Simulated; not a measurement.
Input and command of a calculation (plane waves; scalar-relativistic PAW potentials unless the input names others):

```yaml
crystal:
  lattice:
    - [-1.9851153494, -9.9255767469, 0.0]
    - [9.9255767469, 0.0, -1.9851153494]
    - [0.0, 1.9851153494, 9.9255767469]
  atoms:
    - { symbol: Pt, position: [0.8387096774, 0.9677419355, 0.1935483871] }
    - { symbol: Pt, position: [0.8225806452, 0.564516129, 0.1129032258] }
    - { symbol: Pt, position: [0.6290322581, 0.7258064516, 0.1451612903] }
    - { symbol: Pt, position: [0.435483871, 0.8870967742, 0.1774193548] }
    - { symbol: Pt, position: [0.8709677419, 0.7741935484, 0.3548387097] }
    - { symbol: Pt, position: [0.6774193548, 0.935483871, 0.3870967742] }
    - { symbol: Pt, position: [0.9193548387, 0.9838709677, 0.5967741935] }
    - { symbol: Pt, position: [0.8064516129, 0.1612903226, 0.0322580645] }
    - { symbol: Pt, position: [0.6129032258, 0.3225806452, 0.064516129] }
    - { symbol: Pt, position: [0.4193548387, 0.4838709677, 0.0967741935] }
    - { symbol: Pt, position: [0.2258064516, 0.6451612903, 0.1290322581] }
    - { symbol: Pt, position: [0.0322580645, 0.8064516129, 0.1612903226] }
    - { symbol: Pt, position: [0.8548387097, 0.3709677419, 0.2741935484] }
    - { symbol: Pt, position: [0.6612903226, 0.5322580645, 0.3064516129] }
    - { symbol: Pt, position: [0.4677419355, 0.6935483871, 0.3387096774] }
    - { symbol: Pt, position: [0.2741935484, 0.8548387097, 0.3709677419] }
    - { symbol: Pt, position: [0.9032258065, 0.5806451613, 0.5161290323] }
    - { symbol: Pt, position: [0.7096774194, 0.7419354839, 0.5483870968] }
    - { symbol: Pt, position: [0.5161290323, 0.9032258065, 0.5806451613] }
    - { symbol: Pt, position: [0.9516129032, 0.7903225806, 0.7580645161] }
    - { symbol: Pt, position: [0.7580645161, 0.9516129032, 0.7903225806] }
    - { symbol: Pt, position: [0.4032258065, 0.0806451613, 0.0161290323] }
    - { symbol: Pt, position: [0.2096774194, 0.2419354839, 0.0483870968] }
    - { symbol: Pt, position: [0.0161290323, 0.4032258065, 0.0806451613] }
    - { symbol: Pt, position: [0.6451612903, 0.1290322581, 0.2258064516] }
    - { symbol: Pt, position: [0.4516129032, 0.2903225806, 0.2580645161] }
    - { symbol: Pt, position: [0.2580645161, 0.4516129032, 0.2903225806] }
    - { symbol: Pt, position: [0.064516129, 0.6129032258, 0.3225806452] }
    - { symbol: Pt, position: [0.8870967742, 0.1774193548, 0.435483871] }
    - { symbol: Pt, position: [0.6935483871, 0.3387096774, 0.4677419355] }
    - { symbol: Pt, position: [0.5, 0.5, 0.5] }
    - { symbol: Pt, position: [0.3064516129, 0.6612903226, 0.5322580645] }
    - { symbol: Pt, position: [0.1129032258, 0.8225806452, 0.564516129] }
    - { symbol: Pt, position: [0.935483871, 0.3870967742, 0.6774193548] }
    - { symbol: Pt, position: [0.7419354839, 0.5483870968, 0.7096774194] }
    - { symbol: Pt, position: [0.5483870968, 0.7096774194, 0.7419354839] }
    - { symbol: Pt, position: [0.3548387097, 0.8709677419, 0.7741935484] }
    - { symbol: Pt, position: [0.9838709677, 0.5967741935, 0.9193548387] }
    - { symbol: Pt, position: [0.7903225806, 0.7580645161, 0.9516129032] }
    - { symbol: Pt, position: [0.5967741935, 0.9193548387, 0.9838709677] }
    - { symbol: Pt, position: [0.0, 0.0, 0.0] }
    - { symbol: Pt, position: [0.2419354839, 0.0483870968, 0.2096774194] }
    - { symbol: Pt, position: [0.0483870968, 0.2096774194, 0.2419354839] }
    - { symbol: Pt, position: [0.4838709677, 0.0967741935, 0.4193548387] }
    - { symbol: Pt, position: [0.2903225806, 0.2580645161, 0.4516129032] }
    - { symbol: Pt, position: [0.0967741935, 0.4193548387, 0.4838709677] }
    - { symbol: Pt, position: [0.7258064516, 0.1451612903, 0.6290322581] }
    - { symbol: Pt, position: [0.5322580645, 0.3064516129, 0.6612903226] }
    - { symbol: Pt, position: [0.3387096774, 0.4677419355, 0.6935483871] }
    - { symbol: Pt, position: [0.1451612903, 0.6290322581, 0.7258064516] }
    - { symbol: Pt, position: [0.9677419355, 0.1935483871, 0.8387096774] }
    - { symbol: Pt, position: [0.7741935484, 0.3548387097, 0.8709677419] }
    - { symbol: Pt, position: [0.5806451613, 0.5161290323, 0.9032258065] }
    - { symbol: Pt, position: [0.3870967742, 0.6774193548, 0.935483871] }
    - { symbol: Pt, position: [0.1935483871, 0.8387096774, 0.9677419355] }
    - { symbol: Pt, position: [0.0806451613, 0.0161290323, 0.4032258065] }
    - { symbol: Pt, position: [0.3225806452, 0.064516129, 0.6129032258] }
    - { symbol: Pt, position: [0.1290322581, 0.2258064516, 0.6451612903] }
    - { symbol: Pt, position: [0.564516129, 0.1129032258, 0.8225806452] }
    - { symbol: Pt, position: [0.3709677419, 0.2741935484, 0.8548387097] }
    - { symbol: Pt, position: [0.1774193548, 0.435483871, 0.8870967742] }
    - { symbol: Pt, position: [0.1612903226, 0.0322580645, 0.8064516129] }
basis:
  ecutwfc: 420
  xc_grid: 2
kpoints:
  mp_grid: { grid: [3, 3, 3], shift: [0.0, 0.0, 0.0] }
hamiltonian:
  xc: pbe
scf:
  occupations: { method: gaussian, width: 5.0 }
  max_iter: 60
output:
  forces: true
  eigenvalues: true
  stress: true
```

```bash
dft run input.yaml --threads 8 --pin off --max-ram 20480MiB --backend cpu --events-out ev --progress --plain --runs-dir out
```

Abridged log:
```
Basis set: ecut = 420 eV, 18939 PW (Γ), exchange–correlation on 144×144×144 points (8 copies of the dense FFT grid, shifted against one another)
Bands: 1067, of which v1, the nominal top of the filled ones, is band 558 counted from 1 (557 counted from 0)
Symmetry: 372 space group operations
k-points: 6 of 27
SCF iter   1: F=—  HF=-776727.178718 eV  |F-HF|=—  |Δ(HF+E_count)|=         —  Δρ=1.98e-2  dr2=1.06e0  ethr=1.77e-3  ⟨swp⟩=11.0  Hψ=37243  notcnv=0
SCF iter   2: F=—  HF=-776726.982967 eV  |F-HF|=—  |Δ(HF+E_count)|=   1.96e-1  Δρ=1.10e-2  dr2=3.53e-1  ethr=9.53e-5  ⟨swp⟩=1.0  Hψ=7368  notcnv=0
SCF iter   3: F=—  HF=-776726.898240 eV  |F-HF|=—  |Δ(HF+E_count)|=   8.47e-2  Δρ=8.37e-4  dr2=3.58e-3  ethr=3.16e-5  ⟨swp⟩=1.0  Hψ=5833  notcnv=0
SCF iter   4: F=—  HF=-776726.899322 eV  |F-HF|=—  |Δ(HF+E_count)|=   1.08e-3  Δρ=1.91e-4  dr2=2.26e-4  ethr=3.21e-7  ⟨swp⟩=2.2  Hψ=8147  notcnv=0
SCF iter   5: F=—  HF=-776726.896576 eV  |F-HF|=—  |Δ(HF+E_count)|=   2.75e-3  Δρ=3.37e-5  dr2=8.57e-6  ethr=2.02e-8  ⟨swp⟩=2.2  Hψ=7817  notcnv=0
SCF iter   6: F=—  HF=-776726.900949 eV  |F-HF|=—  |Δ(HF+E_count)|=   4.37e-3  Δρ=8.74e-6  dr2=6.97e-7  ethr=7.68e-10  ⟨swp⟩=2.2  Hψ=9355  notcnv=0
SCF iter   7: F=-776726.900949 eV  HF=-776726.900949 eV  |F-HF|=4.89e-9  |Δ(HF+E_count)|=   1.40e-8  Δρ=2.15e-6  dr2=3.24e-8  ethr=8.96e-12  ⟨swp⟩=10.7  Hψ=24129  notcnv=0
SCF 1 converged in 7 iterations: F = -776726.900949 eV  dr2 = 3.24e-8
SCF converged after 7 iterations
Free energy (F): -776726.900949 eV
Harris-Foulkes:  -776726.900949 eV  (|F-HF|=4.89e-9)
Internal energy: -776197.273165 eV  (E = F + TS)
E sigma→0 (E₀):  -776462.087057 eV
Entropy (-TS):   -529.627784 eV (-8542.384 meV/atom)
Fermi energy:    23.978780 eV
--- Forces (eV/Å), atoms counted from 1 ---
  atom   1  Pt     0.00000000     0.00000000     0.00000000
  atom   2  Pt     0.00000000     0.00000000     0.00000000
  atom   3  Pt     0.00000000     0.00000000     0.00000000
  atom   4  Pt     0.00000000     0.00000000     0.00000000
  atom   5  Pt     0.00000000     0.00000000     0.00000000
   ...
  atom  19  Pt     0.00000000     0.00000000     0.00000000
  atom  20  Pt     0.00000000     0.00000000     0.00000000
  atom  21  Pt     0.00000000     0.00000000     0.00000000
  atom  22  Pt     0.00000000     0.00000000     0.00000000
  atom  23  Pt     0.00000000     0.00000000     0.00000000
  atom  24  Pt     0.00000000     0.00000000     0.00000000
  atom  25  Pt     0.00000000     0.00000000     0.00000000
  atom  26  Pt     0.00000000     0.00000000     0.00000000
  atom  27  Pt     0.00000000     0.00000000     0.00000000
  atom  28  Pt     0.00000000     0.00000000     0.00000000
  atom  29  Pt     0.00000000     0.00000000     0.00000000
  atom  30  Pt     0.00000000     0.00000000     0.00000000
  atom  31  Pt     0.00000000     0.00000000     0.00000000
  atom  32  Pt     0.00000000     0.00000000     0.00000000
  atom  33  Pt     0.00000000     0.00000000     0.00000000
  atom  34  Pt     0.00000000     0.00000000     0.00000000
  atom  35  Pt     0.00000000     0.00000000     0.00000000
  atom  36  Pt     0.00000000     0.00000000     0.00000000
  atom  37  Pt     0.00000000     0.00000000     0.00000000
  atom  38  Pt     0.00000000     0.00000000     0.00000000
  atom  39  Pt     0.00000000     0.00000000     0.00000000
  atom  40  Pt     0.00000000     0.00000000     0.00000000
  atom  41  Pt     0.00000000     0.00000000     0.00000000
  atom  42  Pt     0.00000000     0.00000000     0.00000000
  atom  43  Pt     0.00000000     0.00000000     0.00000000
  atom  44  Pt     0.00000000     0.00000000     0.00000000
  atom  45  Pt     0.00000000     0.00000000     0.00000000
  atom  46  Pt     0.00000000     0.00000000     0.00000000
  atom  47  Pt     0.00000000     0.00000000     0.00000000
  atom  48  Pt     0.00000000     0.00000000     0.00000000
  atom  49  Pt     0.00000000     0.00000000     0.00000000
  atom  50  Pt     0.00000000     0.00000000     0.00000000
  atom  51  Pt     0.00000000     0.00000000     0.00000000
  atom  52  Pt     0.00000000     0.00000000     0.00000000
  atom  53  Pt     0.00000000     0.00000000     0.00000000
  atom  54  Pt     0.00000000     0.00000000     0.00000000
  atom  55  Pt     0.00000000     0.00000000     0.00000000
  atom  56  Pt     0.00000000     0.00000000     0.00000000
  atom  57  Pt     0.00000000     0.00000000     0.00000000
  atom  58  Pt     0.00000000     0.00000000     0.00000000
  atom  59  Pt     0.00000000     0.00000000     0.00000000
  atom  60  Pt     0.00000000     0.00000000     0.00000000
  atom  61  Pt     0.00000000     0.00000000     0.00000000
  atom  62  Pt     0.00000000     0.00000000     0.00000000
--- Stress (GPa, compression-positive) ---
       48.308573       0.000017      -0.000017
        0.000017      48.308573       0.000017
       -0.000017       0.000017      48.308573
  P = ⅓ Tr σ = 48.3086 GPa (483.086 kbar)
```

What is wrong with this input?

The fault is a smearing of electronvolts (scf.occupations: {"method": "gaussian", "width": 0.1} → {"method": "gaussian", "width": 5.0}, the first being the value of the sound run). Setting it back cures it. The run converged all the same, with an energy at zero smearing 573 meV/atom below the reference's, pressure 48.31 GPa, largest force 0.000 eV/Å, no gap on the mesh, so convergence alone doesn't show that an input is right. A reference run from the same start on usual settings converged with pressure 0.01 GPa, largest force 0.000 eV/Å, no gap on the mesh.

Time: 93 s on 8 threads of Intel(R) Xeon(R) Platinum 8175M CPU @ 2.50GHz (Skylake/Cascade Lake), on a shared host, peak memory 12 GiB.